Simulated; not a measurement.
# Al2O3 with nitrogen replacing O: Gradients and hyperfine constants around a point defect

Defect: nitrogen replacing O, neutral cell, 40 atoms; a supercell of Al2O3 (corundum type, R-3c) built from a measured structure from the Crystallography Open Database (COD), with all atoms left at the host's positions.

Space group C2 (No. 5); a = 10.2604, b = 9.5210, c = 6.9987 Å, β = 95.85°.

| site | Wyckoff | site symmetry | x | y | z |
| --- | --- | --- | --- | --- | --- |
| Al1 | 4c | 1 | 0.3522 | 0.0000 | 0.3978 |
| Al2 | 4c | 1 | 0.8522 | 0.0000 | 0.3978 |
| Al3 | 4c | 1 | 0.6022 | 0.2500 | 0.8978 |
| Al4 | 4c | 1 | 0.6022 | 0.7500 | 0.8978 |
| Al9 | 4c | 1 | 0.6478 | 0.0000 | 0.1022 |
| Al10 | 4c | 1 | 0.1478 | 0.0000 | 0.1022 |
| Al11 | 4c | 1 | 0.3978 | 0.7500 | 0.6022 |
| Al12 | 4c | 1 | 0.3978 | 0.2500 | 0.6022 |
| N | 2a | 2 | 0.5000 | 0.0967 | 0.0000 |
| O18 | 2a | 2 | 0.5000 | 0.5967 | 0.0000 |
| O19 | 4c | 1 | 0.2500 | 0.8467 | 0.5000 |
| O21 | 4c | 1 | 0.6733 | 0.0767 | 0.3467 |
| O22 | 4c | 1 | 0.1733 | 0.0767 | 0.3467 |
| O23 | 4c | 1 | 0.4233 | 0.8267 | 0.8467 |
| O24 | 4c | 1 | 0.4233 | 0.3267 | 0.8467 |
| O29 | 2b | 2 | 0.5000 | 0.9033 | 0.5000 |
| O30 | 2b | 2 | 0.5000 | 0.4033 | 0.5000 |
| O31 | 4c | 1 | 0.7500 | 0.1533 | 0.0000 |
| O33 | 4c | 1 | 0.3267 | 0.9233 | 0.1533 |
| O34 | 4c | 1 | 0.8267 | 0.9233 | 0.1533 |
| O35 | 4c | 1 | 0.5767 | 0.1733 | 0.6533 |
| O36 | 4c | 1 | 0.5767 | 0.6733 | 0.6533 |

One atom of each set is listed; the run and its k-mesh use a cell of 40 atoms with edges of 7.00, 7.00, 7.00 Å.

All values are calculated (DFT, PBE, plane waves and PAW, scalar-relativistic, collinear spin, 420 eV cutoff, Γ-centred 3×3×3 k-points, Fermi–Dirac smearing 0.01 eV), not measured. Start moments as typed (μB): 1 on each N, none on the rest.

C_Q = eQV_zz/h, which is 24.18 MHz for Q = 1 b and V_zz = 10²¹ V/m²; η = (V_xx − V_yy)/V_zz.

Moments used: Q(14N) = 20.44 mb; Q(27Al) = 146.6 mb; Q(17O) = -25.58 mb.

A_iso = (2μ₀/3) g_e μB g_N μN ρ_s(0)/(2S h), the Fermi-contact part, from the all-electron spin density at the nucleus; none is given for heavy atoms that carry spin.

The last gradient column comes from a run on the pure host: its own cell of 10 atoms at the same lattice, PBE, 7×7×7 k-points, atoms as given. Small differences can come from the two k-meshes. Its pressure is 7 GPa.

(1) List the sites by distance from the defect with their parameters.

## Answers

(1) The cell carries 1 unpaired electron (S = 1/2).

| site | atoms alike | distance (Å) | to the next image (Å) | V_zz (10²¹ V/m²) | η | C_Q (MHz) | V_zz (η) in the pure host | m (μB) | A_iso (MHz) |
| --- | --- | --- | --- | --- | --- | --- | --- | --- | --- |
| N | 1 | 0.00 | 7.00 | 11.69 | 0.08 | 5.78 | O -3.88 (0.51) | 0.51 | 12.4 (14N) |
| Al9 | 2 | 1.85 | 5.37 | -1.83 | 0.42 | -6.47 | 0.57 (0.00) | 0.00 | -15.0 (27Al) |
| Al3 | 2 | 1.97 | 5.24 | -0.84 | 0.74 | -2.97 | 0.57 (0.00) | 0.00 | 10.8 (27Al) |
| O24 | 2 | 2.53 | 5.25 | -3.94 | 0.62 | 2.43 | -3.88 (0.51) | 0.01 | -0.9 (17O) |
| O31 | 2 | 2.62 | 4.94 | -3.67 | 0.42 | 2.27 | -3.88 (0.51) | 0.00 | 0.5 (17O) |
| O35 | 2 | 2.73 | 4.62 | -3.91 | 0.50 | 2.42 | -3.88 (0.51) | 0.04 | -7.8 (17O) |
| Al2 | 2 | 4.43 | 5.07 | 0.58 | 0.13 | 2.06 | 0.57 (0.00) | 0.00 | -0.1 (27Al) |
| O36 | 2 | 4.81 | 4.81 | -3.86 | 0.51 | 2.39 | -3.88 (0.51) | 0.00 | 0.1 (17O) |

The nearest sites are listed, then the nearest (where missing) and the farthest of each element: 8 of 22 sites, with |V_zz| up to 4.02 on the others.

Against the pure host, among the host's own atoms, the gradient tensor moves most on Al9 at 1.85 Å, by 1.68 along its most changed direction (V_zz from 0.57 to -1.83, now along another axis); on O36, the farthest listed (4.81 Å), it moves by 0.04. On Al9 and Al3 the largest value lies along another axis than in the host, so the two V_zz can't be compared directly.

The impurity has 4 Al at 1.85–1.97 Å; also 2 Al at 3.22 Å.

The defect repeats with the cell of 40 atoms, so it feels its images. O36 lies about as near to a second image as to the first, so V_zz and η there (zeros too) aren't those beside a lone defect. With a gap of 0.7 eV on this mesh, small gradients can still move by 0.1 × 10²¹ V/m² or more as the k-mesh gets denser. The cell keeps the host's lattice, and with the defect in it the PBE pressure is 9 GPa. The neighbours have not yet relaxed around the defect (largest force 0.76 eV/Å), and relaxing can change the values around it severalfold. Semilocal functionals spread defect spins too far and underestimate core polarisation. On N A_iso is a small difference of large parts, and can be wrong severalfold and even in sign.

Time and hardware: of two timed runs behind this (inputs of 10 to 40 atoms), the shorter took 22 s of wall time and the longer 43 s, on 1 to 4 threads of Arm Neoverse N1 or Arm Neoverse V2. Launch command of the longer: `dft run input.yaml --threads 4 --pin off --max-ram 8192MiB --backend cpu --events-out ev --progress --plain --runs-dir out`. The machines were shared with other jobs. The program was a development build.
